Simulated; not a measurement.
## CaCu2Si2, one cell by several methods

```yaml
crystal:
  lattice:
    - [-2.02000, 2.02000, 5.00000]
    - [2.02000, -2.02000, 5.00000]
    - [2.02000, 2.02000, -5.00000]
  atoms:
    - { symbol: Ca, position: [0.00000, 0.00000, 0.00000] }
    - { symbol: Si, position: [0.38400, 0.38400, 0.00000] }
    - { symbol: Si, position: [0.61600, 0.61600, 0.00000] }
    - { symbol: Cu, position: [0.75000, 0.25000, 0.50000] }
    - { symbol: Cu, position: [0.25000, 0.75000, 0.50000] }
```

Atoms are numbered in the order listed.

The cell is COD entry 7222657, as deposited and not checked against the literature; nothing was relaxed.

All numbers are computed: DFT, PBE, PAW with the program's default frozen-core files, scalar-relativistic; DFT, PBE, all-electron PAW with datasets made for the crystal, scalar-relativistic; DFT, PBE, all-electron LAPW, scalar-relativistic.

For PAW: a Γ-centred 9×9×12 k mesh, Fermi–Dirac smearing of 0.05 eV, cutoff 420 eV, no spin polarisation; this mesh doesn't keep the crystal's whole symmetry, which leaves small spurious terms. The crystal-made all-electron datasets (AE datasets) take a cutoff of 240 eV at this cell. LAPW targets a basis error of 0.5 meV/atom. The runs share mesh, smearing and spin set-up. Plane-wave (PAW) pressures include the program's estimate of the Pulay term.

Stress and pressure are positive in compression.

Levels count from the Fermi level.

| quantity | PAW | AE datasets | LAPW |
| --- | --- | --- | --- |
| pressure (GPa) | 0.17 | 0.15 | 0.15 |
| stress xx (GPa) | 0.11 | 0.09 | 0.10 |
| stress zz (GPa) | 0.28 | 0.27 | 0.27 |
| stress xy (GPa) | -0.09 | -0.09 | -0.09 |
| force on Si2, z (eV/Å) | -0.519 | -0.519 | -0.519 |
| highest filled level at Γ (eV) | -0.988 | -0.988 | -0.988 |
| lowest empty level at Γ (eV) | 0.731 | 0.732 | 0.732 |
| highest filled level at M (eV) | -0.019 | -0.019 | -0.019 |
| lowest empty level at M (eV) | 0.577 | 0.578 | 0.578 |

PAW's pressure differs from the LAPW value by about 0.01 GPa or less.

Timing: 3 timed runs behind this (inputs of 5 atoms) took 50 s to 4.3 min of wall time each, on 2 threads (processor not recorded). The program was a development build.
